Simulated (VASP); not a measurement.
# TiS2 (P-3m1) in VASP: further runs

The runs below take TiS2 through single point, with r2SCAN0, revPBE+U, LDA.

All numbers are computed with VASP 6.6.1; they aren't measurements. Logs are shortened: lines on timing, memory, paths and dates and some standing lists are left out, and cuts for length are marked.

### 1 The crystal as given

Symmetry: P-3m1, No. 164, trigonal system. The conventional cell has a = 3.412 Å, b = 3.412 Å, c = 5.695 Å, α = 90.00°, β = 90.00°, γ = 120.00°. Ti (site symmetry -3m) is surrounded by 6 S at 2.43 Å. S (site symmetry 3m) has 3 Ti at 2.43 Å as nearest neighbours.

### 2 Single point, r2SCAN0 (cell strained at random at fixed volume)

The input, POSCAR:

```
TiS2
1.0
    3.3772320000      0.0087180000      0.0354710000
   -1.6810660000      2.9924650000     -0.0300700000
    0.0592050000     -0.0237740000      5.6738550000
Ti S
1 2
Direct
    0.0000000000      0.0000000000      0.0000000000
    0.6666666667      0.3333333333      0.7500000000
    0.3333333333      0.6666666667      0.2500000000
```

The input, INCAR.step1:

```
PREC = Accurate
ENCUT = 520
EDIFF = 1E-5
ISMEAR = 0
SIGMA = 0.15
LREAL = F
LASPH = T
NELM = 80
ALGO = Normal
ISIF = 2
LWAVE = T
LCHARG = F
NBANDS = 19
GGA = PE
```

The input, INCAR.step2:

```
PREC = Accurate
ENCUT = 520
EDIFF = 1E-6
ISMEAR = 0
SIGMA = 0.15
LREAL = F
LASPH = T
NELM = 80
ALGO = Normal
ISIF = 2
LWAVE = F
LCHARG = F
METAGGA = R2SCAN
LHFCALC = T
AEXX = 0.25
LMIXTAU = T
PRECFOCK = Normal
HFRCUT = -1
NBANDS = 19
ISTART = 1
```

The input, KPOINTS:

```
regular mesh
0
Gamma
  5 5 3
```

Potentials or basis: VASP PAW PBE potentials, release 64 (Ti_sv, S).

Command:

```bash
cat potpaw_PBE.64/Ti_sv/POTCAR potpaw_PBE.64/S/POTCAR > POTCAR
cp INCAR.step1 INCAR
mpirun -np 1 vasp_std > vasp.out
cp INCAR.step2 INCAR
mpirun -np 1 vasp_std > vasp.out
```

OUTCAR:

```text
PREC = Accurate
   ENCUT = 520
   EDIFF = 1E-6
   ISMEAR = 0
   LREAL = F
   LASPH = T
   NELM = 80
   ISIF = 2
   METAGGA = R2SCAN
   LHFCALC = T
   AEXX = 0.25
   PRECFOCK = Normal
   ISTART = 1

 ion  position               nearest neighbor table
   1  0.000  0.000  0.000-   2 2.41   3 2.41   2 2.44   3 2.44   2 2.44   3 2.44
   2  0.667  0.333  0.750-   1 2.41   1 2.44   1 2.44
   3  0.333  0.667  0.250-   1 2.41   1 2.44   1 2.44

  LATTYP: Found a triclinic cell.
 ALAT       =     3.3774295222
 B/A-ratio  =     1.0162915372
 C/A-ratio  =     1.6800391103
 COS(alpha) =     0.0175228447
 COS(beta)  =     0.0209243214
 COS(gamma) =     0.4875694331

  Lattice vectors:

 A1 = (  -3.3772320000,  -0.0087180000,  -0.0354710000)
 A2 = (  -1.6810660000,   2.9924650000,  -0.0300700000)
 A3 = (  -0.0592050000,   0.0237740000,  -5.6738550000)

Analysis of symmetry for initial positions (statically):
=====================================================================
 Subroutine PRICEL returns:
 Original cell was already a primitive cell.

 Routine SETGRP: Setting up the symmetry group for a
 triclinic supercell.

 Subroutine GETGRP returns: Found  2 space group operations
 (whereof  2 operations were pure point group operations)
 out of a pool of  2 trial point group operations.

The static configuration has the point symmetry S_2 .

Analysis of symmetry for dynamics (positions and initial velocities):
=====================================================================
 Subroutine PRICEL returns:
 Original cell was already a primitive cell.

 Routine SETGRP: Setting up the symmetry group for a
 triclinic supercell.

 Subroutine GETGRP returns: Found  2 space group operations
 (whereof  2 operations were pure point group operations)
 out of a pool of  2 trial point group operations.

The dynamic configuration has the point symmetry S_2 .

 Subroutine INISYM returns: Found  2 space group operations
 (whereof  2 operations are pure point group operations),
 and found     1 'primitive' translations

----------------------------------------------------------------------------------------

                                     Primitive cell

  volume of cell :      57.4172

  direct lattice vectors                    reciprocal lattice vectors
     3.377232000  0.008718000  0.035471000     0.295696831  0.166088504 -0.002389582
    -1.681066000  2.992465000 -0.030070000    -0.000876182  0.333694596  0.001407355
     0.059205000 -0.023774000  5.673855000    -0.001853239  0.000730169  0.176269411

  length of vectors
     3.377429522  3.432453041  5.674213690     0.339157364  0.333698714  0.176280665

  position of ions in fractional coordinates (direct lattice)
     0.000000000  0.000000000  0.000000000
     0.666666667  0.333333333  0.750000000
     0.333333333  0.666666667  0.250000000

  ion indices of the primitive-cell ions
   primitive index   ion index
                 1           1
                 2           2
                 3           3

----------------------------------------------------------------------------------------

 KPOINTS: regular mesh

Automatic generation of k-mesh.
 Grid dimensions read from file:
 generate k-points for:    5    5    3

 Generating k-lattice:

  Cartesian coordinates                     Fractional coordinates (reciprocal lattice)
     0.059139366  0.033217701 -0.000477916     0.200000000 -0.000000000 -0.000000000
    -0.000175236  0.066738919  0.000281471     0.000000000  0.200000000 -0.000000000
    -0.000617746  0.000243390  0.058756470     0.000000000  0.000000000  0.333333333

  Length of vectors
     0.067831473  0.066739743  0.058760222

  Shift w.r.t. Gamma in fractional coordinates (k-lattice)
     0.000000000  0.000000000  0.000000000

 Subroutine IBZKPT returns following result:
 ===========================================

 Found     38 irreducible k-points:

 Following reciprocal coordinates:
            Coordinates               Weight
  0.000000  0.000000  0.000000      1.000000
  0.200000 -0.000000  0.000000      2.000000
  0.400000 -0.000000  0.000000      2.000000
  0.000000  0.200000  0.000000      2.000000
  0.200000  0.200000  0.000000      2.000000
  0.400000  0.200000  0.000000      2.000000
[... 16 lines left out ...]
 -0.200000  0.200000  0.333333      2.000000
  0.000000  0.400000  0.333333      2.000000
 [... further k-points ...]
   k-points           NKPTS =     38   k-points in BZ     NKDIM =     75   number of bands    NBANDS=     19
   number of dos      NEDOS =    301   number of ions     NIONS =      3
   total plane-waves  NPLWV =  32928
   dimension x,y,z NGX =    28 NGY =   28 NGZ =   42
   dimension x,y,z NGXF=    56 NGYF=   56 NGZF=   84
   ions per type =               1   2
   NGX,Y,Z   is equivalent  to a cutoff of  13.78, 13.56, 12.31 a.u.
   NGXF,Y,Z  is equivalent  to a cutoff of  27.56, 27.12, 24.61 a.u.
 SYSTEM =  unknown system
   PREC   = accura    normal or accurate (medium, high low for compatibility)
   ISTART =      1    job   : 0-new  1-cont  2-samecut
   ICHARG =      0    charge: 1-file 2-atom 10-const
   ISPIN  =      1    spin polarized calculation?
   LNONCOLLINEAR =      F non collinear calculations
   LSORBIT =      F    spin-orbit coupling
   LASPH  =      T    aspherical Exc in radial PAW
   ENCUT  =  520.0 eV  38.22 Ry    6.18 a.u.   6.28  6.38 10.55*2*pi/ulx,y,z
   NELM   =     80;   NELMIN=  2; NELMDL=  0     # of ELM steps
   EDIFF  = 0.1E-05   stopping-criterion for ELM
   LREAL  =      F    real-space projection
   EDIFFG = 0.1E-04   stopping-criterion for IOM
   NSW    =      0    number of steps for IOM
   IBRION =     -1    ionic relax: 0-MD 1-quasi-New 2-CG
   NFREE  =      0    steps in history (QN), initial steepest desc. (CG)
   ISIF   =      2    stress and relaxation
   ISYM   =      3    0-nonsym 1-usesym 2-fastsym
   POTIM  = 0.5000    time-step for ionic-motion
   TEBEG  =    0.0;   TEEND  =   0.0 temperature during run
   PSTRESS=    0.0 pullay stress
   NELECT =      24.0000    total number of electrons
   NUPDOWN=      -1.0000    fix difference up-down
   EMIN   =  10.00;   EMAX   =-10.00  energy-range for DOS
   EFERMI =   0.00;   METHOD = LEGACY
   ISMEAR =     0;   SIGMA  =   0.15  broadening in eV -4-tet -1-fermi 0-gaus
   EFERMI_NEDOS =   21; number of points for ismear=-14 and -15
   IALGO  =     38    algorithm
   IMIX   =      1    mixing-type and parameters
     AMIX     =   0.40;   BMIX     =  1.00
     AMIX_MAG =   1.60;   BMIX_MAG =  1.00
  volume/ion in A,a.u.               =      19.14       129.16
  Fermi-wavevector in a.u.,A,eV,Ry     =   1.224046  2.313112 20.385459  1.498289
  Thomas-Fermi vector in A             =   2.359135
   LORBIT       =      0    0 simple, 1 ext, 2 COOP (PROOUT), +10 PAW based schemes
   METAGGA = R2SCAN    functional components
   LHFCALC =     T    Hartree Fock is set to
   PRECFOCK=normal    Normal, Fast or Accurate (Low or Medium for compatibility)
   ENCUT4O =  -1.0   cutoff for four orbital integrals eV
   NKREDX  =     1    reduce k-point grid by
   NKREDY  =     1    reduce k-point grid by
   NKREDZ  =     1    reduce k-point grid by
   AEXX    =    0.2500 exact exchange contribution
   HFSCREEN=    0.0000 screening length (either q_TF or 0.3 A-1)
   HFSCREENC=   0.0000 screening length for correlation (either q_TF or 0.3 A-1)
   ENCUTFOCK=  -1.0 apply spherical cutoff to Coloumb kernel
   IVDW    =     0    specifies the selected vdW correction
   LEPSILON=     F    determine dielectric tensor
   LRPA    =     F    only Hartree local field effects (RPA)
 non-spin polarized calculation
 Gauss-broadening in eV      SIGMA  =   0.15
  energy-cutoff  :      520.00
  volume of cell :       57.42
 maximum number of plane-waves:      1558
 NGX is ok and might be reduce to    28
  NGX = 20; NGY = 20; NGZ = 36

 number of electron      23.9999999 magnetization

 Free energy of the ion-electron system (eV)
  ---------------------------------------------------
  ext. energy  EPLUGINS =         0.00000000
  ---------------------------------------------------
  free energy    TOTEN  =       -36.43891288 eV

  energy without entropy =      -36.43891288  energy(sigma->0) =      -36.43891288

 E-fermi :   5.5169     XC(G=0):  -8.3234

 val. band max:        4.7693345699   @ k =   0.0000   0.0000   0.0000
 cond. band min:       6.1873171961   @ k =   0.0000   0.4000   0.3333
 fundamental gap:      1.4179826262
 Fermi energy:         5.5169458181

 k-point     1 :       0.0000    0.0000    0.0000
  band No.  band energies     occupation
      1     -59.6616      2.00000
      2     -33.5196      2.00000
      3     -33.4574      2.00000
      4     -33.4503      2.00000
      5     -11.1268      2.00000
      6      -9.1814      2.00000
[... 11 lines left out ...]
     18      12.5664      0.00000
     19      13.6413      0.00000

 k-point     2 :       0.2000   -0.0000    0.0000
  band No.  band energies     occupation
      1     -59.6563      2.00000
      2     -33.5127      2.00000
      3     -33.5026      2.00000
      4     -33.4708      2.00000
      5     -10.6117      2.00000
      6      -9.0895      2.00000
[... 11 lines left out ...]
     18      14.1349      0.00000
     19      15.1438      0.00000

 k-point     3 :       0.4000   -0.0000    0.0000
  band No.  band energies     occupation
      1     -59.6492      2.00000
      2     -33.5869      2.00000
      3     -33.4984      2.00000
      4     -33.4874      2.00000
      5      -9.5159      2.00000
      6      -9.0118      2.00000
[... 11 lines left out ...]
     18      13.5946      0.00000
     19      14.0634      0.00000

 k-point     4 :       0.0000    0.2000    0.0000
  band No.  band energies     occupation
      1     -59.6568      2.00000
      2     -33.5149      2.00000
      3     -33.5043      2.00000
      4     -33.4632      2.00000
      5     -10.6376      2.00000
      6      -9.0985      2.00000
[... 407 lines left out ...]
     18      14.4494      0.00000
     19      14.8912      0.00000

 k-point    23 :      -0.2000    0.2000    0.3333
  band No.  band energies     occupation
      1     -59.6563      2.00000
      2     -33.5133      2.00000
      3     -33.5051      2.00000
      4     -33.4676      2.00000
      5     -10.3340      2.00000
      6      -9.4852      2.00000
[... 11 lines left out ...]
     18      14.6458      0.00000
     19      14.9656      0.00000

 k-point    24 :       0.0000    0.4000    0.3333
  band No.  band energies     occupation
      1     -59.6505      2.00000
      2     -33.5853      2.00000
      3     -33.4971      2.00000
      4     -33.4798      2.00000
      5      -9.5691      2.00000
      6      -9.0514      2.00000
[... 11 lines left out ...]
     18      12.8148      0.00000
     19      13.4248      0.00000

 [... further k-points ...]
[... 5 lines left out ...]
  --------------------------------------------------------------------------------------
  -------------------------------------------------------------------------------------
  Total        0.2366632     -0.9729284     -0.7253118      0.0022531      0.1071695     -0.6010901
  in kB        6.6038773    -27.1487034    -20.2391832      0.0628699      2.9904696    -16.7728873
  external PRESSURE =     -13.5946698 kB  Pullay stress =       0.0000000 kB

 VOLUME and BASIS-vectors are now :
 -----------------------------------------------------------------------------
  energy-cutoff  :      520.00
  volume of cell :       57.42
      direct lattice vectors                 reciprocal lattice vectors
     3.377232000  0.008718000  0.035471000     0.295696831  0.166088504 -0.002389582
    -1.681066000  2.992465000 -0.030070000    -0.000876182  0.333694596  0.001407355
     0.059205000 -0.023774000  5.673855000    -0.001853239  0.000730169  0.176269411

 POSITION                                       TOTAL-FORCE (eV/Angst)
 -----------------------------------------------------------------------------------
      0.00000      0.00000      0.00000         0.000000      0.000000      0.000000
      1.73554      0.98547      4.26902         0.182654     -0.033620      0.562499
      0.01983      1.99194      1.41024        -0.182654      0.033620     -0.562499
 -----------------------------------------------------------------------------------
    total drift:                                0.000000     -0.000000     -0.000000

  FREE ENERGIE OF THE ION-ELECTRON SYSTEM (eV)
  ---------------------------------------------------
  free  energy   TOTEN  =       -36.4389128849 eV

  energy  without entropy=      -36.4389128849  energy(sigma->0) =      -36.43891288
```

Run time: 37 min. Hardware: 1 thread of Intel Xeon 6975P-C (Granite Rapids), shared host; peak memory 0.23 GiB.

Results:

```yaml
Free_energy: -36.4389 eV
Pressure: -1.4 GPa
Largest_force: 0.592 eV/Å
Band_gap_on_the_k_mesh: 1.42 eV, indirect (least direct gap 1.86 eV)
```

Forces on the atoms (eV/Å):
```
Ti   0.000  0.000  0.000
S    0.183 -0.034  0.562
S   -0.183  0.034 -0.562
```

Stress tensor (GPa, compression positive):
```
 0.66  0.01 -1.68
 0.01 -2.71  0.30
-1.68  0.30 -2.02
```

Caveat: the k mesh is coarse (spacing up to 0.43 Å⁻¹), so the values aren't converged, least of all with exact exchange; the PAW data sets were made with another functional, which shifts forces and pressure a little; an odd mesh through Γ misses points on the zone boundary, where band edges often lie.

### 3 Single point, revPBE+U (volume scaled by 1.08)

The input, INCAR:

```
PREC     = Accurate       # precision mode
ENCUT    = 520            # plane-wave cutoff, eV
EDIFF    = 1E-6           # SCF threshold, eV
ISMEAR   = -1             # smearing method
SIGMA    = 0.1            # smearing width, eV
LREAL    = False          # projectors in reciprocal space
LASPH    = True           # aspherical terms in the spheres
NELM     = 150            # most SCF steps
ALGO     = Normal         # electronic algorithm
ISIF     = 2              # what is computed and relaxed
LWAVE    = False          # write WAVECAR
LCHARG   = True           # write CHGCAR
LMAXMIX  = 4              # l up to which the mixer works
LDAU     = True           # DFT+U
LDAUTYPE = 2            
LDAUL    = 2 -1           # shell
LDAUU    = 8 0            # U, eV
LDAUJ    = 0 0          
LDAUPRINT= 1            
GGA      = RE             # functional
LELF     = True           # ELF
LVHAR    = True         
NBANDS   = 19             # bands
```

The input, KPOINTS:

```
regular mesh
0
Gamma
  9 9 5
```

The input, POSCAR:

```
TiS2
1.0
    3.5006627580      0.0000000000      0.0000000000
   -1.7503313790      3.0316628785      0.0000000000
    0.0000000000      0.0000000000      5.8429878098
Ti S
1 2
Direct
    0.0000000000      0.0000000000      0.0000000000
    0.6666666667      0.3333333333      0.7500000000
    0.3333333333      0.6666666667      0.2500000000
```

Potentials or basis: VASP PAW PBE potentials, release 64 (Ti_sv, S).

Command:

```bash
cat potpaw_PBE.64/Ti_sv/POTCAR potpaw_PBE.64/S/POTCAR > POTCAR
mpirun -np 1 vasp_std > vasp.out
```

It took 49 s on 1 thread of AMD EPYC 9R45 (Zen 5), shared host; peak memory 0.18 GiB.

Results (log left out):

* Free energy: -14.0242 eV
* Pressure: 1.7 GPa
* Largest force: 0.441 eV/Å
* Band gap on the k mesh: 1.12 eV, indirect (least direct gap 1.65 eV)

Forces in eV/Å, atoms in the order of the input:
```
Ti   0.000  0.000  0.000
S    0.000  0.000  0.441
S    0.000  0.000 -0.441
```

Stress tensor (GPa, compression positive):
```
2.18 0.00 0.00
0.00 2.18 0.00
0.00 0.00 0.66
```

Levels at points of the mesh, in eV from the valence-band top:
| k point | band 9 | band 10 | band 11 | band 12 | band 13 | band 14 | band 15 | band 16 |
| --- | --- | --- | --- | --- | --- | --- | --- | --- |
| (0.00, 0.00, 0.00) | -2.50 | -0.05 | 0.00 | 0.00 | 1.65 | 1.65 | 2.16 | 3.26 |

Eigenvalues of the final occupation matrices:
| site | spin | trace | eigenvalues |
| --- | --- | --- | --- |
| site 1 d | 1 | 0.73 | 0.05 0.05 0.05 0.28 0.28 |
| site 1 d | 2 | 0.73 | 0.05 0.05 0.05 0.28 0.28 |

Caveat: the PAW data sets were made with another functional, which shifts forces and pressure a little; an odd mesh through Γ misses points on the zone boundary, where band edges often lie; this functional lacks dispersion, which binds the layers, so the pressure and a relaxed spacing across them are unreliable.

### 4 Single point, LDA, collinear spin, typed start

The input, INCAR:

```
  ALGO = Normal
  EDIFF = 1E-6
  ENCUT = 520
  ISIF = 2
  ISMEAR = 0
  ISPIN = 2
  LASPH = True
  LCHARG = True
  LELF = True
  LMAXMIX = 4
  LORBIT = 11
  LREAL = False
  LVHAR = True
  LWAVE = False
  MAGMOM = 1 0 0
  NBANDS = 23
  NELM = 150
  PREC = Accurate
  SIGMA = 0.05
```

The input, KPOINTS:

```
k-points
0
Gamma
  9 9 5
```

The input, POSCAR:

```
TiS2
1.0
    3.4120000000      0.0000000000      0.0000000000
   -1.7060000000      2.9548786777      0.0000000000
    0.0000000000      0.0000000000      5.6950000000
Ti S
1 2
Direct
    0.0000000000      0.0000000000      0.0000000000
    0.6666666667      0.3333333333      0.7500000000
    0.3333333333      0.6666666667      0.2500000000
```

Potentials or basis: VASP PAW LDA potentials, release 64 (Ti_sv, S).

Command:

```bash
cat potpaw_LDA.64/Ti_sv/POTCAR potpaw_LDA.64/S/POTCAR > POTCAR
mpirun -np 1 vasp_std > vasp.out
```

Wall time 77 s (1 thread of AMD EPYC 9R45 (Zen 5), shared host); peak memory 0.19 GiB.

It converged, with:

```yaml
Free_energy: -21.9406 eV
Pressure: -6.3 GPa
Largest_force: 0.414 eV/Å
Band_gap_on_the_k_mesh: none (metal or under the smearing width)
Net_moment: 0.00 μB per cell
Valence_electrons_inside_the_program's_atomic_spheres: Ti 10.21; S 3.70
```

Forces on the atoms (eV/Å):
```
Ti   0.000  0.000  0.000
S    0.000  0.000  0.414
S    0.000  0.000 -0.414
```

Stress tensor (GPa, compression positive):
```
-6.78  0.00  0.00
 0.00 -6.78  0.00
 0.00  0.00 -5.22
```

Levels at points of the mesh, in eV from the Fermi level:
Spin up:
| k point | band 10 | band 11 | band 12 | band 13 | band 14 | band 15 |
| --- | --- | --- | --- | --- | --- | --- |
| (0.00, 0.00, 0.00) | 0.01 | 0.11 | 0.11 | 0.44 | 0.44 | 0.83 |
Spin down:
| k point | band 10 | band 11 | band 12 | band 13 | band 14 | band 15 |
| --- | --- | --- | --- | --- | --- | --- |
| (0.00, 0.00, 0.00) | 0.01 | 0.11 | 0.11 | 0.44 | 0.44 | 0.83 |

### 5 The runs side by side

```csv
level,potentials or basis,spin,U,cell,k mesh,smearing,exchange at q = 0,grid for exact exchange (PRECFOCK),mesh quality,gap on the mesh (eV),pressure (GPa),largest force (eV/Å)
r2SCAN0,"VASP PAW PBE potentials, release 64 (Ti_sv, S)",off,-,cell strained at random at fixed volume,5 × 5 × 3,gaussian 0.15 eV,truncated,Normal,coarse,1.42,-1.4,0.59
revPBE+U,"VASP PAW PBE potentials, release 64 (Ti_sv, S)",off,Ti d U = 8.0 eV,volume scaled by 1.08,9 × 9 × 5,fermi-dirac 0.1 eV,-,-,not flagged,1.12,1.7,0.44
LDA,"VASP PAW LDA potentials, release 64 (Ti_sv, S)","collinear, typed start",-,as given,9 × 9 × 5,gaussian 0.05 eV,-,-,not flagged,none,-6.3,0.41
```

Alike in all rows: task single point; cutoff (eV) 520.

Caveats: some runs use coarse meshes; the PAW data sets were made with another functional, which shifts forces and pressure a little (some runs); an odd mesh through Γ misses points on the zone boundary, where band edges often lie (some runs); this functional lacks dispersion, which binds the layers, so the pressure and a relaxed spacing across them are unreliable (some runs).

Absolute energies hang on the potentials; compare differences alone.
